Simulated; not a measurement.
Write the native input for the program that does the following.

```yaml
Task: band structure
Functional: PBEsol
Potentials_or_basis: all-electron PAW datasets made for the crystal
Cutoff: 320 eV (chosen from the basis error)
k_mesh: 8 × 8 × 4
Occupations: fermi-dirac, width 0.05 eV
Spin: no spin polarisation
```

Crystal: TiTeSe.

```
Te Se Ti
1.0
     3.68513    0.00000    0.00000
    -1.84256    3.19141    0.00000
     0.00000    0.00000    6.63475
Te Se Ti
1 1 1
Direct
  0.66667 0.33333 0.25167
  0.33333 0.66667 0.76962
  0.00000 0.00000 0.97872
```

The cell comes from a database or a generator and needn't be the stable form of this composition.

The input as run:

input.yaml

```yaml
crystal:
  lattice:
    - [3.6851279116, 0.0, 0.0]
    - [-1.8425639558, 3.1914143876, 0.0]
    - [0.0, 0.0, 6.6347506049]
  atoms:
    - { symbol: Te, position: [0.6666666667, 0.3333333333, 0.25166794] }
    - { symbol: Se, position: [0.3333333333, 0.6666666667, 0.76961768] }
    - { symbol: Ti, position: [0.0, 0.0, 0.97871539] }
kpoints:
  mp_grid: { grid: [8, 8, 4] }
  band_path:
    path:
      - [0.0, 0.0, 0.0]
      - [0.5, 0.0, 0.0]
      - [0.3333333333, 0.3333333333, 0.0]
      - [0.0, 0.0, 0.0]
      - [0.0, 0.0, 0.5]
      - [0.5, 0.0, 0.5]
      - [0.3333333333, 0.3333333333, 0.5]
      - [0.0, 0.0, 0.5]
    npoints: 8
scf:
  occupations: { method: fermi_dirac, width: 0.05 }
hamiltonian:
  xc: pbesol
  pseudopotentials: { kind: all_electron, datasets: crystal }
output:
  forces: true
  stress: true
  eigenvalues: true
```

Potentials or basis: all-electron PAW datasets made for the crystal.

Command:

```sh
$ dft run input.yaml --threads 2 --pin off --max-ram 8192MiB --backend cpu --events-out ev --progress --plain --runs-dir out
```

It gave:

```
Pressure                : -2.7 GPa
Largest force           : 0.103 eV/Å
Band gap along the path : none (metal or under the smearing width)
```

Caveat: spin-orbit coupling is left out, which moves the levels of the heavy elements; this functional lacks dispersion, which binds the layers, so the pressure and a relaxed spacing across them are unreliable.

Wall time 33 s on 2 threads of Arm Neoverse V1, with other jobs on the host, peak memory 0.77 GiB.
